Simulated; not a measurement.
# Relaxing MgTe

Level of theory: DFT PBE, scalar-relativistic, plane waves, PAW.

The start is a database structure of MgTe, space group P6_3mc (No. 186).

The final relaxation ran on this input, with the default PAW datasets:

```yaml
crystal:
  lattice:
    - [4.5902025394, 0.0, 0.0]
    - [-2.2951012697, 3.9752320076, 0.0]
    - [0.0, 0.0, 7.43780571]
  atoms:
    - { symbol: Mg, position: [0.33333333, 0.66666667, 0.99599117] }
    - { symbol: Mg, position: [0.66666667, 0.33333333, 0.49599117] }
    - { symbol: Te, position: [0.33333333, 0.66666667, 0.37400883] }
    - { symbol: Te, position: [0.66666667, 0.33333333, 0.87400883] }
basis:
  ecutwfc: 420
kpoints:
  mp_grid: { grid: [6, 6, 4] }
hamiltonian:
  xc: pbe
scf:
  occupations: { method: gaussian, width: 0.02 }
output:
  forces: true
  stress: true
  eigenvalues: true
relax:
  adjacent_minimum: "off"
  f_tol: 0.01
  max_steps: 80
  cell: { stress_tol: 0.05 }
```

Launched as:

```bash
dft run input.yaml --threads 1 --pin off --max-ram 2560MiB --backend cpu --events-out ev --progress --plain --runs-dir out
```

The run took 45 s on 1 thread of Intel(R) Xeon(R) Platinum 8259CL CPU @ 2.50GHz (Skylake/Cascade Lake), on a shared host, peak memory 0.44 GiB.

The program printed at the end:

```
SCF converged after 6 iterations
Free energy (F): -17811.050044 eV
Harris-Foulkes:  -17811.050044 eV  (|F-HF|=6.18e-11)
Internal energy: -17811.050044 eV  (E = F + TS)
E sigma→0 (E₀):  -17811.050044 eV
Fermi energy:    5.309572 eV
--- Per-component energies (eV) ---
  E_band       = -1346.767463
  E_kinetic    = 511.994274
  E_local      = -6682.393244  (includes V_loc(G=0)·N_el)
  E_nonlocal   = -428.296018
  E_hartree    = 3177.242541
  E_xc         = -306.085866
  E_vxc        = -282.492337  (∫ρ·V_xc dr)
  E_paw        = -9911.726912  (= ΣΔE_a)
  E_vpaw       = -820.064454  (= ΣTr[D̂ρ^β])
  E_aug_tail   = -0.000353  (compensation charges beyond the density's cutoff)
  E_ewald      = -4171.784467
  E_smearing   =  0.000000  (= −TS)
  E_closure    =  0.000000  (closes the sum)
  Σ components = -17811.050044   (vs F -17811.050044, Δ=0.00e0)
--- Forces (eV/Å), atoms counted from 1 ---
  atom   1  Mg     0.00000000     0.00000000    -0.00033288
  atom   2  Mg     0.00000000     0.00000000    -0.00033288
  atom   3  Te     0.00000000     0.00000000     0.00033241
  atom   4  Te     0.00000000     0.00000000     0.00033241
  max |Σ_I F_I| component: 9.43e-7 eV/Å
--- Stress (GPa, compression-positive) ---
       -0.012396       0.000000       0.000000
        0.000000      -0.012396       0.000000
        0.000000       0.000000       0.005234
  P = ⅓ Tr σ = -0.0065 GPa (-0.065 kbar)
--- Relaxed structure (3 steps of the walk, 3 accepted, 1 SCFs on fresh bases) ---
  F+E_penalty+E_count = -17811.05004385 eV   max|allowed force component| = 3.326e-4 eV/Å   (the final SCF, on the basis selected at the relaxed cell)
  cell:  # Å, volume = 137.9774 Å³
    - [4.610166, 0.0, 0.000000]
    - [-2.305083, 3.992521, 0.000000]
    - [0.000000, 0.0, 7.496253]
  atoms:
    - { symbol: Mg, position: [0.333333, 0.666667, 0.996705] }
    - { symbol: Mg, position: [0.666667, 0.333333, 0.496705] }
    - { symbol: Te, position: [0.333333, 0.666667, 0.373295] }
    - { symbol: Te, position: [0.666667, 0.333333, 0.873295] }
```

Total energies depend on the potentials used, so only differences within one code and one set of settings carry meaning.

The result has space group P6_3mc (No. 186). Mg is coordinated by 4 Te at 2.82 Å; Te is coordinated by 4 Mg at 2.82 Å.

Against the elements it lies at -0.883 eV/atom. Formation energies are uncorrected and refer to the elements' standard structures at the same level.

Spin–orbit coupling is left out.

Symmetry constrained the relaxation, so the result can be a saddle point.